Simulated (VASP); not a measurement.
## KCl: equation of state with PBEsol

KCl:

```
K Cl
1.0
     3.83920    0.00000    0.00000
     0.00000    3.83920    0.00000
     0.00000    0.00000    3.83920
K Cl
1 1
Cartesian
  0.0000 0.0000 0.0000
  1.9196 1.9196 1.9196
```

Measurements of this composition are mostly on another form, of space group No. 225.

```yaml
Program: VASP 6.6.1
Task: equation of state
Functional: PBEsol
Potentials_or_basis: VASP PAW PBE potentials, release 64 (K_sv, Cl)
Cutoff: 520 eV
k_mesh: 7 × 7 × 7
Occupations: fermi-dirac, width 0.05 eV
Spin: no spin polarisation
Ladder: free
Further_INCAR_settings: ALGO = Normal; EDIFF = 1e-07; NBANDS = 15
```

| Quantity | Value |
| --- | --- |
| Equilibrium volume | 26.22 Å³/atom (rough: see the caveat) |
| Bulk modulus | 22 GPa (rough) |

Energy against volume, from the lowest point:
| volume (Å³/atom) | energy (meV/atom) |
| --- | --- |
| 26.596 | 0.00 |
| 27.162 | 1.78 |
| 27.728 | 4.91 |
| 28.294 | 9.24 |
| 28.860 | 14.58 |
| 29.426 | 20.85 |
| 29.991 | 27.93 |

All runs of the series together: 2.7 min on 1 thread of Intel(R) Xeon(R) Platinum 8375C CPU @ 2.90GHz (Ice Lake), with other jobs on the host.

Caveat: the minimum lies near or beyond the end of the volumes run; the PAW data sets were made with another functional, which shifts forces and pressure a little.
